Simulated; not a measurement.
CuO:

```
Cu O
1.0
     4.16094    0.00000    0.00000
     0.00000    4.16094    0.00000
     0.00000    0.00000    3.88764
Cu O
3 3
Direct
  0.50000 0.00000 0.50000
  0.00000 0.50000 0.50000
  0.00000 0.00000 0.00000
  0.00000 0.00000 0.50000
  0.50000 0.00000 0.00000
  0.00000 0.50000 0.00000
```

Measurements of this composition are mostly on another form, of space group No. 15.

- Program: an electronic-structure code
- Task: relaxation of cell and atoms
- Functional: PBEsol
- Potentials or basis: built-in PAW earlier set
- Cutoff: 930 eV (not typed: the program's choice for these potentials)
- k mesh: 7 × 7 × 7
- Occupations: fermi-dirac, width 0.05 eV
- Spin: no spin polarisation

At the start: volume 11.22 Å³/atom.

Question: Where does the relaxation end?

Answer: It ends after 5 steps and the volume is 10.81 Å³/atom (-3.7 %); space group P4/mmm (No. 123, to 0.05 Å).

Step by step:
| step | energy change (eV) | largest force (eV/Å) | volume (Å³) |
| --- | --- | --- | --- |
| 1 | 0.0000 | 0.0000 | 67.31 |
| 2 | -0.0311 | 0.0000 | 66.15 |
| 3 | -0.0439 | 0.0000 | 64.75 |
| 4 | -0.0440 | 0.0000 | 64.85 |
| 5 | -0.0438 | 0.0000 | 64.85 |

Final structure:
```
CELL_PARAMETERS angstrom
4.10918 0.00000 0.00000
0.00000 4.10918 0.00000
0.00000 0.00000 3.84063
ATOMIC_POSITIONS crystal
Cu 0.50000 0.00000 0.50000
Cu 0.00000 0.50000 0.50000
Cu 0.00000 0.00000 0.00000
O 0.00000 0.00000 0.50000
O 0.50000 0.00000 0.00000
O 0.00000 0.50000 0.00000
```

Caveat: the plane-wave basis is chosen anew once the cell has moved, so the energies of steps on either side of that aren't comparable; an odd number of electrons without spin polarisation forces a metal; a magnetic or distorted state may lie lower; the run has no spin polarisation; the PAW data sets come from PBE, with cores solved anew for the run's functional, which leaves a small shift of forces and pressure.

The PBEsol cell relaxation behind this (6 atoms in its input) took 1.9 min of wall time on 2 threads of Arm Neoverse N1, with a peak memory of 0.69 GiB. Command: `dft run input.yaml --threads 2 --pin off --max-ram 5632MiB --backend cpu --events-out ev --progress --plain --runs-dir out`. The host was shared, so the time is rough. The program was a development build.
